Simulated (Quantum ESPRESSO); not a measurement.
Runs of Quantum ESPRESSO 7.5 on V. It takes space group Im-3m (No. 229, cubic). Conventional cell: a = 3.029 Å, b = 3.029 Å, c = 3.029 Å, α = 90.00°, β = 90.00°, γ = 90.00°. V (site symmetry m-3m) is surrounded by 8 V at 2.62 Å. 

```tsv
task	level	potentials or basis	spin	U	cell	k mesh	smearing	start of the occupations	hubbard projectors	mixing beta	q mesh	mesh quality	gap on the mesh (eV)	pressure (GPa)	moment (μB)
Hubbard U by linear response	PBEsol+U	GBRV 1.5 PBEsol	collinear, ferromagnetic start	V d U = 8.0 eV	as given	8 × 8 × 8	fermi-dirac 0.05 eV	default	atomic	0.3	2 × 2 × 2	coarse	none	71.5	4.43
phonons and electron-phonon coupling	PBE	GBRV 1.5 PBE	off	-	relaxed	12 × 12 × 12	methfessel-paxton 0.272 eV	-	-	0.5	4 × 4 × 4	not flagged	none	0.0	-
Hubbard U by linear response	PBEsol+U	GBRV 1.5 PBEsol	collinear, ferromagnetic start	V d U = 0.0001 eV	as given	8 × 8 × 8	fermi-dirac 0.05 eV	default	atomic	0.3	2 × 2 × 2	coarse	none	(a)	0.00
Hubbard U by linear response	PBEsol+U	GBRV 1.5 PBEsol	collinear, ferromagnetic start	V d U = 6.0 eV	as given	8 × 8 × 8	fermi-dirac 0.05 eV	default	atomic	0.3	2 × 2 × 2	coarse	none	69.9	4.21
```

Alike in all rows: cutoff (eV) 612.

Question: Estimate the missing entries.

Answer: (a) -13.3.

Caveats: some runs use coarse meshes; the computed U isn't converged in cell size (some runs); the U is typed as a test and isn't derived for this compound (some runs); the pressure on the cell as given is tens of GPa (some runs); some modes are imaginary (some runs); λ from interpolated matrix elements is rough: modes that symmetry makes equal can differ by tens of percent (some runs).

A gap of «none» marks a metal or a gap under the smearing width.

Time and hardware: 4 timed runs behind this needed 92 s to 16 min of wall time each, on 1 to 4 threads or MPI ranks of Arm Neoverse V1 or Arm Neoverse V2. The hosts were shared, so the times are rough.
